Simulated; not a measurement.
# TiOF2: structure and electronic properties, part 4 of 4

Aim: for TiOF2, find the equilibrium cell, compute bands, density of states and charges and locate the band edges and the effective masses.

DFT r2SCAN, scalar-relativistic, plane waves, PAW. The steps go on from the part before.

### Step 8. Levels beside the edges

The input, input.yaml:

```yaml
crystal:
  lattice:
    - [3.9039569846, 0.0, 0.0]
    - [0.0, 3.9039569846, 0.0]
    - [0.0, 0.0, 3.6635549427]
  atoms:
    - { symbol: Ti, position: [0.0, 0.0, 0.0] }
    - { symbol: O, position: [0.0, 0.0, 0.5] }
    - { symbol: F, position: [0.5, 0.0, 0.0] }
    - { symbol: F, position: [0.0, 0.5, 0.0] }
basis:
  ecutwfc: 500
kpoints:
  mp_grid: { grid: [8, 8, 8] }
hamiltonian:
  xc: r2scan
scf:
  occupations: { method: gaussian, width: 0.02 }
output:
  forces: false
  stress: false
  eigenvalues: true
  eigenstates:
    kpoints:
      - [0.0, 0.5, 0.0]
      - [0.012426681, 0.5, 0.0]
      - [-0.012426681, 0.5, 0.0]
      - [0.0, 0.512426681, 0.0]
      - [0.0, 0.487573319, 0.0]
      - [0.0, 0.5, 0.011661458]
      - [0.0, 0.5, -0.011661458]
      - [0.00878699, 0.50878699, 0.0]
      - [-0.00878699, 0.49121301, 0.0]
      - [0.00878699, 0.5, 0.008245896]
      - [-0.00878699, 0.5, -0.008245896]
      - [0.0, 0.50878699, 0.008245896]
      - [0.0, 0.49121301, -0.008245896]
      - [0.007174548, 0.507174548, 0.006732746]
      - [-0.007174548, 0.492825452, -0.006732746]
      - [0.0, 0.0, 0.0]
      - [0.012426681, 0.0, 0.0]
      - [-0.012426681, 0.0, 0.0]
      - [0.0, 0.012426681, 0.0]
      - [0.0, -0.012426681, 0.0]
      - [0.0, 0.0, 0.011661458]
      - [0.0, 0.0, -0.011661458]
      - [0.00878699, 0.00878699, 0.0]
      - [-0.00878699, -0.00878699, 0.0]
      - [0.00878699, 0.0, 0.008245896]
      - [-0.00878699, 0.0, -0.008245896]
      - [0.0, 0.00878699, 0.008245896]
      - [0.0, -0.00878699, -0.008245896]
      - [0.007174548, 0.007174548, 0.006732746]
      - [-0.007174548, -0.007174548, -0.006732746]
    e_range: [-4.081453, 4.081453]
checkpoint:
  read: start.run
  write: ck
  compress: false
  write_wavefunctions: false
  write_every: 100000
```

Run with:

```sh
$ dft run input.yaml --threads 1 --pin off --max-ram 2560MiB --backend cpu --events-out ev --progress --plain --runs-dir out
```

Output:

```text
Warning: RAYON_NUM_THREADS=1 ignored (pool sized by the plan → 1); use --threads N
Engine: dft, aarch64-unknown-linux-gnu
Pseudopotentials: kind: paw
Pseudopotential: Ti, paw, valence charge 12, recommended cutoff 500 eV (meta_gga), Ti.paw
Pseudopotential: O, paw, valence charge 6, recommended cutoff 500 eV (meta_gga), O.paw
Pseudopotential: F, paw, valence charge 7, recommended cutoff 500 eV (meta_gga), F.paw
Functional definition: r2SCAN
  parameter k0 = 0.174
  parameter k1 = 0.065
  parameter a1 = 4.9479
  exchange = r2scan_x(k0 = k0, k1 = k1, a1 = a1)
  correlation = r2scan_c
Crystal: 4 atoms, lattice volume = 55.836 Å³
Basis set: ecut = 500 eV, 1405 PW (Γ), exchange–correlation on 120×120×108 points (64 copies of the dense FFT grid, shifted against one another)
Bands: 20, of which v1, the nominal top of the filled ones, is band 16 counted from 1 (15 counted from 0)
Symmetry: 16 space group operations
Space group: P4/mmm (ITA 123), of the structure as read, at distance tolerance 3.8e-5 Å
k-points: 75 of 512
Non-local potential: Ti, projectors of the file, l = 0: 3, l = 1: 2, l = 2: 3, l = 3: 1
Non-local potential: O, projectors of the file, l = 0: 2, l = 1: 2, l = 2: 1
Non-local potential: F, projectors of the file, l = 0: 2, l = 1: 2, l = 2: 1
PAW form: soft (Blöchl's): semilocal exchange-correlation on the pseudo side does not see the compensation charge
PAW frozen core: Ti, regenerated for the run's functional (the file was generated under x = pbe(κ = 0.804, μ = 0.2195149727645171), c = pbe(β = 0.06672455060314922))
PAW frozen core: O, regenerated for the run's functional (the file was generated under x = pbe(κ = 0.804, μ = 0.2195149727645171), c = pbe(β = 0.06672455060314922))
PAW frozen core: F, regenerated for the run's functional (the file was generated under x = pbe(κ = 0.804, μ = 0.2195149727645171), c = pbe(β = 0.06672455060314922))
PAW one-centre angular grid: Ti, 590 points (default); XC on 160 Gauss nodes
PAW one-centre angular grid: O, 302 points (default); XC on 160 Gauss nodes
PAW one-centre angular grid: F, 302 points (default); XC on 160 Gauss nodes
Initial density: read from a saved state, or passed on in memory by an earlier SCF of this step, an earlier step, the calling program or the single point that the run made first
Stability of the state it starts from, as read at its close in the unpolarized treatment: not read negative (Ritz values of 1 − χ₀K, real part plus size of imaginary part, from 0.98 to 1.3, by its mixing steps under the symmetry group of the SCF that read it)
Initial wavefunctions: pseudopotential atomic-orbital guess
Functional: x = r2scan, c = r2scan; τ floored in thin density (d = 2e-4 eV/Å³)
iter 1 solved again at ethr=4.45e-8 eV; its pass at ethr=3.10e-3 eV (dr2=1.43e-5 eV) is discarded
SCF iter   1: F=—  HF=-4697.903200 eV  |F-HF|=—  |Δ(HF+E_count)|=         —  Δρ=7.48e-6  dr2=4.16e-8  dr2_τ=8.56e-10  ethr=4.45e-8  ⟨swp⟩=2.9  Hψ=10461  notcnv=0
preconditioner: auto → Resta (q_TF=auto, 2.487 Å⁻¹)  ε∞=5.1  [insulator: Δε(μ)=2.581 eV  Ē_g=12.027 eV  σ=0.020 eV  W_gap=1.00  n_scr=18 (ndim 8)  ℏωp=24.3 eV  f_vac=0.252  D(μ)=0.00/eV (n_scr^D=0)  ε∞_Penn≈5.1]
SCF iter   2: F=-4697.903200 eV  HF=-4697.903200 eV  |F-HF|=1.14e-9  |Δ(HF+E_count)|=   3.44e-9  Δρ=5.03e-6  dr2=1.45e-8  dr2_τ=2.60e-9  ethr=1.30e-10  ⟨swp⟩=4.5  Hψ=4240  notcnv=0
SCF 1 converged in 2 iterations: F = -4697.903200 eV  dr2 = 1.45e-8
NSCF: frozen V_eff on 30 k-points
SCF converged after 2 iterations
Free energy (F): -4697.903200 eV
Harris-Foulkes:  -4697.903200 eV  (|F-HF|=1.14e-9)
Internal energy: -4697.903200 eV  (E = F + TS)
E sigma→0 (E₀):  -4697.903200 eV
Fermi energy:    3.689558 eV
--- Per-component energies (eV) ---
  E_band       = -428.699195
  E_kinetic    = 862.524220
  E_local      = -3188.394509  (includes V_loc(G=0)·N_el)
  E_nonlocal   = 194.060838
  E_hartree    = 1245.692432
  E_xc         = -324.902114
  E_vxc        = -471.354237  (∫ρ·V_xc dr)
  E_paw        = -1619.444610  (= ΣΔE_a)
  E_vpaw       = -350.226376  (= ΣTr[D̂ρ^β])
  E_aug_tail   = 0.003224  (compensation charges beyond the density's cutoff)
  E_vtau       = 33.303855  (kinetic-family band-sum trace: ∫τ·v_τ [+ j·A + Jᵃ·Aᵃ] dr)
  E_ewald      = -1867.094500
  E_core_change = -0.348181  (= ΣΔE_core)
  E_smearing   = -0.000000  (= −TS)
  E_closure    = 0.000000  (closes the sum)
  Σ components = -4697.903200   (vs F -4697.903200, Δ=0.00e0)
--- Band table (eV; the first three rows and the last of 75) ---
  k-point 0: bands = ["-56.4347", "-31.6737", "-31.6737", "-31.4217", "-21.4077", "-21.1311", "-14.5595", "-2.1464", "-2.1464", "-1.1918", "-0.6577", "-0.6577", "-0.5139", "2.3371", "2.3956", "2.3956", "4.9802", "5.2003", "5.2003", "6.4267"]
  k-point 1: bands = ["-56.4343", "-31.6729", "-31.6729", "-31.4422", "-21.4038", "-21.1293", "-14.4043", "-2.1287", "-2.1287", "-1.2490", "-0.6548", "-0.6548", "-0.5454", "1.5862", "2.0314", "2.0314", "4.9867", "5.6757", "5.6757", "6.4295"]
  k-point 2: bands = ["-56.4333", "-31.6709", "-31.6709", "-31.4911", "-21.3946", "-21.1250", "-14.0068", "-2.0819", "-2.0819", "-1.4005", "-0.6481", "-0.6481", "-0.6207", "0.1639", "1.3941", "1.3941", "5.0022", "6.4361", "6.5929", "6.5929"]
  k-point 74: bands = ["-56.4276", "-31.8080", "-31.8080", "-31.5535", "-20.7103", "-20.7103", "-13.3124", "-3.6652", "-3.6172", "-2.5705", "-2.1137", "-2.1137", "-1.8487", "-0.0212", "2.0616", "2.0616", "6.5660", "7.8804", "7.8804", "9.5153"]
```

Run time: 8.5 s. Hardware: 1 thread of Arm Neoverse V2, shared host; peak memory 0.43 GiB.

The search puts the valence top at k = (0.000, 0.500, 0.000) and the conduction bottom at (0.000, 0.000, 0.000), 2.58 eV apart.

Effective masses from the curvature, by central differences over 0.02 1/Å, in electron masses along Cartesian directions (n/a: flat, of the wrong sign, or not an extremum):

| carrier | band | x | y | z | [110] | [101] | [011] | [111] |
| --- | --- | --- | --- | --- | --- | --- | --- | --- |
| hole | 16 | 1.34 | n/a | 0.41 | 2.63 | 0.63 | 0.81 | 0.93 |
| electron | 17 | 1.01 | 1.01 | 25.81 | 1.01 | 1.94 | 1.94 | 1.48 |

### Step 9. Results

What follows sums up all 4 parts. Changes of volume or cell count from the first structure of part 1.

| quantity | value |
| --- | --- |
| relaxed cell | a = 3.904 Å, b = 3.904 Å, c = 3.664 Å, α = 90.00°, β = 90.00°, γ = 90.00° |
| space group (0.01 Å) | P4/mmm (No. 123) |
| volume | 13.96 Å³/atom |
| formation energy (elements from runs with the same settings, not shown) | -3.46 eV/atom |
| gap | 2.58 eV, indirect on the path |
| Bader charges | Ti +2.47, O -1.05, F -0.71 e |
| gap over the zone | 2.58 eV, indirect |
| valence top, conduction bottom (fractional k) | (0.000, 0.500, 0.000), (0.000, 0.000, 0.000) |
| hole masses | 0.41 to 2.63 m0 along the directions sampled, bands without a fitted extremum left out |
| electron masses | 1.01 to 25.81 m0 along the directions sampled |
| step 4, run with occupations.method methfessel_paxton, occupations.width 0.1 (against step 3) | 0.0 meV/atom |
| step 6, run with n_extra_bands 32 (against step 5) | 0.0 meV/atom |

**Reading.** Relaxation lowered the volume by 3.1 %. Of the projected weight, the top eV of the valence band is O 2p (77 %), and the lowest eV of the conduction band Ti 3d (92 %). By Bader's charges (2.5 e at most) the bonding is polar. The curvatures give 1.01 to 25.81 m0 for electrons and 0.41 to 2.63 m0 for holes. These cover the sampled directions only, and leave out those where a band is flat or has no extremum.
